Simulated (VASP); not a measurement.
# B (P6/mmm) in VASP: further runs

One crystal, B, is run at these levels: PBE+D3(BJ); tasks: single point.

Program: VASP 6.6.1. These are calculated values, not measurements. Logs are shortened: lines on timing, memory, paths and dates and some standing lists are left out, and cuts for length are marked.

### 1 The crystal as given

The structure is hexagonal, space group P6/mmm (No. 191). Conventional cell: a = 1.602 Å, b = 1.602 Å, c = 4.105 Å, α = 90.00°, β = 90.00°, γ = 120.00°. B (site symmetry 6/mmm) has 6 B at 1.60 Å as nearest neighbours.

This isn't the form of B at room conditions, which is rhombohedral.

### 2 Single point, PBE+D3(BJ)

The input, INCAR:

```
PREC = Accurate ; ENCUT = 520
EDIFF = 1E-6 ; ISMEAR = 0
SIGMA = 0.15 ; LREAL = False
LASPH = True ; NELM = 100
ALGO = Normal ; ISIF = 2
LWAVE = False ; LCHARG = True
GGA = PE ; IVDW = 12
LELF = True ; LVHAR = True
NBANDS = 8
```

The input, KPOINTS:

```
Automatic mesh
0
Gamma
  36 36 14
```

The input, POSCAR:

```
B
1.0
    1.6020513316      0.0000000000      0.0000000000
   -0.8010256658      1.3874171513      0.0000000000
    0.0000000000      0.0000000000      4.1052766585
B
1
Direct
    0.0000000000      0.0000000000      0.0000000000
```

Potentials or basis: VASP PAW PBE potentials, release 64 (B).

Started as:

```sh
> cat potpaw_PBE.64/B/POTCAR > POTCAR
> mpirun -np 1 vasp_std > vasp.out
```

OUTCAR:

```text
PREC = Accurate
   ENCUT = 520
   EDIFF = 1E-6
   ISMEAR = 0
   LREAL = False
   LASPH = True
   NELM = 100
   ISIF = 2
   GGA = PE
   IVDW = 12
 IVDW          = 12

 ion  position               nearest neighbor table
   1  0.000  0.000  0.000-

  LATTYP: Found a hexagonal cell.
 ALAT       =     1.6020513316
 C/A-ratio  =     2.5625125597

  Lattice vectors:

 A1 = (   1.6020513316,   0.0000000000,   0.0000000000)
 A2 = (  -0.8010256658,   1.3874171513,   0.0000000000)
 A3 = (   0.0000000000,   0.0000000000,   4.1052766585)

Analysis of symmetry for initial positions (statically):
=====================================================================
 Subroutine PRICEL returns:
 Original cell was already a primitive cell.

 Routine SETGRP: Setting up the symmetry group for a
 hexagonal supercell.

 Subroutine GETGRP returns: Found 24 space group operations
 (whereof 24 operations were pure point group operations)
 out of a pool of 24 trial point group operations.

The static configuration has the point symmetry D_6h.

Analysis of symmetry for dynamics (positions and initial velocities):
=====================================================================
 Subroutine PRICEL returns:
 Original cell was already a primitive cell.

 Routine SETGRP: Setting up the symmetry group for a
 hexagonal supercell.

 Subroutine GETGRP returns: Found 24 space group operations
 (whereof 24 operations were pure point group operations)
 out of a pool of 24 trial point group operations.

The dynamic configuration has the point symmetry D_6h.

 Subroutine INISYM returns: Found 24 space group operations
 (whereof 24 operations are pure point group operations),
 and found     1 'primitive' translations

----------------------------------------------------------------------------------------

                                     Primitive cell

  volume of cell :       9.1249

  direct lattice vectors                    reciprocal lattice vectors
     1.602051332  0.000000000  0.000000000     0.624199725  0.360381879  0.000000000
    -0.801025666  1.387417151  0.000000000     0.000000000  0.720763758  0.000000000
     0.000000000  0.000000000  4.105276659     0.000000000  0.000000000  0.243588943

  length of vectors
     1.602051332  1.602051332  4.105276659     0.720763758  0.720763758  0.243588943

  position of ions in fractional coordinates (direct lattice)
     0.000000000  0.000000000  0.000000000

  ion indices of the primitive-cell ions
   primitive index   ion index
                 1           1

----------------------------------------------------------------------------------------

 KPOINTS: Automatic mesh

Automatic generation of k-mesh.
 Grid dimensions read from file:
 generate k-points for:   36   36   14

 Generating k-lattice:

  Cartesian coordinates                     Fractional coordinates (reciprocal lattice)
     0.017338881  0.010010608  0.000000000     0.027777778  0.000000000  0.000000000
     0.000000000  0.020021216  0.000000000     0.000000000  0.027777778  0.000000000
     0.000000000  0.000000000  0.017399210     0.000000000  0.000000000  0.071428571

  Length of vectors
     0.020021216  0.020021216  0.017399210

  Shift w.r.t. Gamma in fractional coordinates (k-lattice)
     0.000000000  0.000000000  0.000000000

 Subroutine IBZKPT returns following result:
 ===========================================

 Found   1016 irreducible k-points:

 Following reciprocal coordinates:
            Coordinates               Weight
  0.000000  0.000000  0.000000      1.000000
  0.027778  0.000000  0.000000      6.000000
  0.055556  0.000000  0.000000      6.000000
  0.083333  0.000000  0.000000      6.000000
  0.111111  0.000000  0.000000      6.000000
  0.138889 -0.000000  0.000000      6.000000
[... 16 lines left out ...]
  0.111111  0.027778  0.000000     12.000000
  0.138889  0.027778  0.000000     12.000000
 [... further k-points ...]
   k-points           NKPTS =   1016   k-points in BZ     NKDIM =   1016   number of bands    NBANDS=      8
   number of dos      NEDOS =    301   number of ions     NIONS =      1
   total plane-waves  NPLWV =   4608
   dimension x,y,z NGX =    12 NGY =   12 NGZ =   32
   dimension x,y,z NGXF=    24 NGYF=   24 NGZF=   64
   ions per type =               1
   NGX,Y,Z   is equivalent  to a cutoff of  12.45, 12.45, 12.96 a.u.
   NGXF,Y,Z  is equivalent  to a cutoff of  24.90, 24.90, 25.92 a.u.
 SYSTEM =  unknown system
   PREC   = accura    normal or accurate (medium, high low for compatibility)
   ISTART =      0    job   : 0-new  1-cont  2-samecut
   ICHARG =      2    charge: 1-file 2-atom 10-const
   ISPIN  =      1    spin polarized calculation?
   LNONCOLLINEAR =      F non collinear calculations
   LSORBIT =      F    spin-orbit coupling
   LASPH  =      T    aspherical Exc in radial PAW
   ENCUT  =  520.0 eV  38.22 Ry    6.18 a.u.   2.98  2.98  7.63*2*pi/ulx,y,z
   NELM   =    100;   NELMIN=  2; NELMDL= -5     # of ELM steps
   EDIFF  = 0.1E-05   stopping-criterion for ELM
   LREAL  =      F    real-space projection
   EDIFFG = 0.1E-04   stopping-criterion for IOM
   NSW    =      0    number of steps for IOM
   IBRION =     -1    ionic relax: 0-MD 1-quasi-New 2-CG
   NFREE  =      0    steps in history (QN), initial steepest desc. (CG)
   ISIF   =      2    stress and relaxation
   ISYM   =      2    0-nonsym 1-usesym 2-fastsym
   POTIM  = 0.5000    time-step for ionic-motion
   TEBEG  =    0.0;   TEEND  =   0.0 temperature during run
   PSTRESS=    0.0 pullay stress
   NELECT =       3.0000    total number of electrons
   NUPDOWN=      -1.0000    fix difference up-down
   EMIN   =  10.00;   EMAX   =-10.00  energy-range for DOS
   EFERMI =   0.00;   METHOD = LEGACY
   ISMEAR =     0;   SIGMA  =   0.15  broadening in eV -4-tet -1-fermi 0-gaus
   EFERMI_NEDOS =   21; number of points for ismear=-14 and -15
   IALGO  =     38    algorithm
   IMIX   =      4    mixing-type and parameters
     AMIX     =   0.40;   BMIX     =  1.00
     AMIX_MAG =   1.60;   BMIX_MAG =  1.00
  volume/ion in A,a.u.               =       9.12        61.58
  Fermi-wavevector in a.u.,A,eV,Ry     =   1.129900  2.135201 17.370199  1.276674
  Thomas-Fermi vector in A             =   2.266595
   LORBIT       =      0    0 simple, 1 ext, 2 COOP (PROOUT), +10 PAW based schemes
   GGA     = PE    functional components
   LHFCALC =     F    Hartree Fock is set to
   AEXX    =    0.0000 exact exchange contribution
   IVDW    =    12    specifies the selected vdW correction
   LEPSILON=     F    determine dielectric tensor
   LRPA    =     F    only Hartree local field effects (RPA)
 non-spin polarized calculation
 Gauss-broadening in eV      SIGMA  =   0.15
  energy-cutoff  :      520.00
  volume of cell :        9.12
 maximum number of plane-waves:       259
 NGX is ok and might be reduce to    12

 number of electron       3.0000000 magnetization

 Free energy of the ion-electron system (eV)
  ---------------------------------------------------
  ext. energy  EPLUGINS =         0.00000000
  ---------------------------------------------------
  free energy    TOTEN  =        -5.77075814 eV

  energy without entropy =       -5.76859511  energy(sigma->0) =       -5.76967662

 E-fermi :   5.2612     XC(G=0):  -9.5439

 val. band max:        5.2119709486   @ k =   0.3056   0.0833   0.3571
 cond. band min:       5.2701030463   @ k =   0.3333   0.2500   0.0000
 fundamental gap:      0.0581320976
 Fermi energy:         5.2611956625

 k-point     1 :       0.0000    0.0000    0.0000
  band No.  band energies     occupation
      1     -13.2642      2.00000
      2      -3.4685      2.00000
      3       6.5635      0.00000
      4      24.0126      0.00000
      5      29.0470      0.00000
      6      34.7379      0.00000
      7      34.7379      0.00000
      8      57.3031      0.00000

 k-point     2 :       0.0278    0.0000    0.0000
  band No.  band energies     occupation
      1     -13.2265      2.00000
      2      -3.4104      2.00000
      3       6.6159      0.00000
      4      24.0674      0.00000
      5      29.0215      0.00000
      6      34.5912      0.00000
      7      34.6523      0.00000
      8      55.9096      0.00000

 k-point     3 :       0.0556    0.0000    0.0000
  band No.  band energies     occupation
      1     -13.1134      2.00000
      2      -3.2357      2.00000
      3       6.7733      0.00000
      4      24.2315      0.00000
      5      28.9292      0.00000
      6      34.1718      0.00000
      7      34.4008      0.00000
      8      53.7649      0.00000

 k-point     4 :       0.0833    0.0000    0.0000
  band No.  band energies     occupation
      1     -12.9254      2.00000
      2      -2.9452      2.00000
      3       7.0351      0.00000
      4      24.5038      0.00000
      5      28.7151      0.00000
      6      33.5326      0.00000
      7      34.0150      0.00000
      8      51.8726      0.00000

 k-point     5 :       0.1111    0.0000    0.0000
  band No.  band energies     occupation
      1     -12.6629      2.00000
      2      -2.5388      2.00000
      3       7.4006      0.00000
      4      24.8823      0.00000
      5      28.2769      0.00000
      6      32.7392      0.00000
      7      33.5854      0.00000
      8      50.4025      0.00000
[... 177 lines left out ...]
 k-point    22 :       0.0833    0.0278    0.0000
  band No.  band energies     occupation
      1     -12.7753      2.00000
      2      -2.7129      2.00000
      3       7.2442      0.00000
      4      24.7205      0.00000
      5      28.5107      0.00000
      6      32.8507      0.00000
      7      33.9399      0.00000
      8      50.9530      0.00000

 k-point    23 :       0.1111    0.0278    0.0000
  band No.  band energies     occupation
      1     -12.4758      2.00000
      2      -2.2488      2.00000
      3       7.6610      0.00000
      4      25.1506      0.00000
      5      27.9309      0.00000
      6      31.8948      0.00000
      7      33.6456      0.00000
      8      49.7886      0.00000

 k-point    24 :       0.1389    0.0278    0.0000
  band No.  band energies     occupation
      1     -12.1031      2.00000
      2      -1.6696      2.00000
      3       8.1790      0.00000
      4      25.6809      0.00000
      5      26.9631      0.00000
      6      30.9236      0.00000
      7      33.4794      0.00000
      8      49.0222      0.00000

 [... further k-points ...]

------------------------ aborting loop because EDIFF is reached ----------------------------------------

 Edisp (eV)   -0.15465

 E8    (eV) :    -0.0500

  FORCE on cell =-STRESS in cart. coord.  units (eV):
  Direction    XX          YY          ZZ          XY          YZ          ZX
  --------------------------------------------------------------------------------------
  -------------------------------------------------------------------------------------
  Total       3.45195     3.45195    -0.17722     0.00000     0.00000     0.00000
  in kB     606.10662   606.10662   -31.11773     0.00000     0.00000     0.00000
  external pressure =      393.70 kB  Pullay stress =        0.00 kB

 VOLUME and BASIS-vectors are now :
 -----------------------------------------------------------------------------
  energy-cutoff  :      520.00
  volume of cell :        9.12
      direct lattice vectors                 reciprocal lattice vectors
     1.602051332  0.000000000  0.000000000     0.624199725  0.360381879  0.000000000
    -0.801025666  1.387417151  0.000000000     0.000000000  0.720763758  0.000000000
     0.000000000  0.000000000  4.105276659     0.000000000  0.000000000  0.243588943

 POSITION                                       TOTAL-FORCE (eV/Angst)
 -----------------------------------------------------------------------------------
      0.00000      0.00000      0.00000         0.000000      0.000000      0.000000
 -----------------------------------------------------------------------------------
    total drift:                                0.000000      0.000000      0.000000

  FREE ENERGIE OF THE ION-ELECTRON SYSTEM (eV)
  ---------------------------------------------------
  free  energy   TOTEN  =        -5.9254044167 eV

  energy  without entropy=       -5.9232413922  energy(sigma->0) =       -5.92432290
```

Run time: 15 s. Hardware: 1 thread of Intel Xeon 6975P-C (Granite Rapids), shared host; peak memory 0.17 GiB.

What came out:

```
Free energy                : -5.9254 eV
Pressure                   : 39.4 GPa
Band gap on the k mesh     : none (metal or under the smearing width)
Dispersion energy per atom : -0.155 eV
```

Caveat: the pressure on the cell as given is tens of GPa; pairwise dispersion overbinds metals, which lowers pressure and volume.

### 3 Single point, PBE+D3(BJ)

This run uses another cell than the first one, of the same volume but with other edges.

The input, INCAR:

```
PREC = Accurate ; ENCUT = 520
EDIFF = 1E-6 ; ISMEAR = 0
SIGMA = 0.15 ; LREAL = False
LASPH = True ; NELM = 100
ALGO = Normal ; ISIF = 2
LWAVE = False ; LCHARG = False
GGA = PE ; IVDW = 12
NBANDS = 8
```

KPOINTS is that of step 2.

The input, POSCAR:

```
B
1.0
    1.7972032725      0.0000000000      0.0000000000
   -0.8986016362      1.5564236897      0.0000000000
    0.0000000000      0.0000000000      3.2621271370
B
1
Direct
    0.0000000000      0.0000000000      0.0000000000
```

Potentials or basis: VASP PAW PBE potentials, release 64 (B).

Started as:

```sh
> cat potpaw_PBE.64/B/POTCAR > POTCAR
> mpirun -np 1 vasp_std > vasp.out
```

Run time: 16 s. Hardware: 1 thread of Intel Xeon 6975P-C (Granite Rapids), shared host; peak memory 0.17 GiB.

Results (log left out):

```yaml
Free_energy: -6.0347 eV
Pressure: -24.4 GPa
Band_gap_on_the_k_mesh: none (metal or under the smearing width)
Dispersion_energy_per_atom: -0.161 eV
```

Stress tensor (GPa, compression positive):
```
-37.57   0.00   0.00
  0.00 -37.57   0.00
  0.00   0.00   1.83
```

Levels at points of the mesh, in eV from the Fermi level:
```tsv
k point	band 1	band 2	band 3	band 4	band 5
(0.00, 0.00, 0.00)	-16.23	-4.73	3.86	21.45	21.45
(0.50, 0.00, 0.00)	-7.99	-0.01	6.22	13.91	15.34
(0.00, 0.00, 0.50)	-15.47	-8.21	12.97	18.97	21.49
(0.50, 0.00, 0.50)	-7.75	0.92	4.06	10.01	13.99
```

Caveat: so large a pressure means that the cell lies far from this level's equilibrium, or that cutoff or potentials fall short; pairwise dispersion overbinds metals, which lowers pressure and volume.

### 4 Single point, PBE+D3(BJ)

This run uses another cell than the first one, of the same volume but with other edges.

The input, INCAR:

```
SYSTEM = B
ALGO = Normal
EDIFF = 1E-6
ENCUT = 520
GGA = PE
ISIF = 2
ISMEAR = 0
IVDW = 12
LASPH = .True.
LCHARG = .False.
LREAL = .False.
LWAVE = .False.
NBANDS = 8
NELM = 100
PREC = Accurate
SIGMA = 0.15
```

The input, KPOINTS:

```
k-points
0
Gamma
  36 36 14
  0 0 0
```

The input, POSCAR:

```
B
1.0
    1.6491972967      0.0000000000      0.0000000000
   -0.8245986483      1.4282467548      0.0000000000
    0.0000000000      0.0000000000      3.8739147206
B
1
Direct
    0.0000000000      0.0000000000      0.0000000000
```

Started as:

```sh
> cat potpaw_PBE.64/B/POTCAR > POTCAR
> mpirun -np 1 vasp_std > vasp.out
```

Run time: 18 s. Hardware: 1 thread of Intel Xeon 6975P-C (Granite Rapids), shared host; peak memory 0.17 GiB.

It converged, with:

```yaml
Free_energy: -6.0856 eV
Pressure: 19.5 GPa
Band_gap_on_the_k_mesh: none (metal or under the smearing width)
Dispersion_energy_per_atom: -0.156 eV
```

Stress tensor (GPa, compression positive):
```
30.81  0.00  0.00
 0.00 30.81  0.00
 0.00  0.00 -3.00
```

Levels at points of the mesh, in eV from the Fermi level:
| k point | band 1 | band 2 | band 3 | band 4 | band 5 | band 6 |
| --- | --- | --- | --- | --- | --- | --- |
| (0.00, 0.00, 0.00) | -17.91 | -7.84 | 1.74 | 22.04 | 27.22 | 27.22 |
| (0.50, 0.00, 0.00) | -9.42 | 1.85 | 6.49 | 14.33 | 17.61 | 18.70 |
| (0.00, 0.00, 0.50) | -17.73 | -9.08 | 7.23 | 11.23 | 27.22 | 27.22 |
| (0.50, 0.00, 0.50) | -9.38 | 2.10 | 5.84 | 12.15 | 17.62 | 23.52 |

Caveat: so large a pressure means that the cell lies far from this level's equilibrium, or that cutoff or potentials fall short; pairwise dispersion overbinds metals, which lowers pressure and volume.
